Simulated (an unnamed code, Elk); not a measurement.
**Band structure of Si**

```yaml
crystal:
  lattice:
    - [-2.25100, 2.36850, 1.27500]
    - [2.25100, -2.36850, 1.27500]
    - [2.25100, 2.36850, -1.27500]
  atoms:
    - { symbol: Si, position: [0.80700, 0.55700, 0.25000] }
    - { symbol: Si, position: [0.19300, 0.44300, 0.75000] }
```

Atoms are numbered in the order listed.

The geometry is COD entry 9011656, unchecked; take it as a test cell.

Computed with Elk 11.2.3 with local patches, DFT, PBE, all-electron APW+lo, Dirac cores, scalar-relativistic bands with second-variational spin-orbit coupling.

Sampling and basis: a Γ-centred 15×15×15 k mesh, Fermi–Dirac smearing of 0.0544 eV, R·Kmax = 8 on the mean sphere radius, lmax = 10, no spin polarisation; local orbitals for empty d or f shells were added to the species files; the unnamed code's LAPW agrees with Elk's plain run of this crystal in finding no gap (where the two part, Elk's levels and gaps are left out); second-variational spin–orbit splittings of p shells run somewhat low.

Points in fractions of the reciprocal vectors of this cell: Γ (0, 0, 0), X (0.5, -0.5, 0.5), F0 (0.476, -0.476, 0.524), Σ0 (-0.476, 0.476, 0.476), Λ0 (0.322, 0.322, -0.322), G0 (0.678, -0.322, 0.322). The path joins them by straight lines in the order Γ–X–F0–Σ0–Γ–Λ0–G0–X–Γ; legs that retrace an earlier one aren't tabulated. Energies are in eV from the Fermi level.

Problem. List the levels at Γ between -20 and 10 eV.

Solution. -14.81 (×2), -2.97 (×2), -2.49 (×2), -1.65 (×2), 1.09 (×2), 7.78 (×2), 9.17 (×2).

Problem. List the levels at Σ0 between -20 and 10 eV.

Solution. -9.20 (×2), -8.55 (×2), -7.67 (×2), -7.00 (×2), 5.80 (×2), 6.55 (×2).

Problem. List the levels at F0 between -20 and 10 eV.

Solution. -9.20 (×2), -8.55 (×2), -7.67 (×2), -7.00 (×2), 5.80 (×2), 6.55 (×2).

Problem. What is the band gap?

Solution. none: bands cross the Fermi level, a metal.

Wall-clock times with 2 atoms in the input: unnamed code, 54 s on one thread (processor not recorded). The unnamed code was a development build.
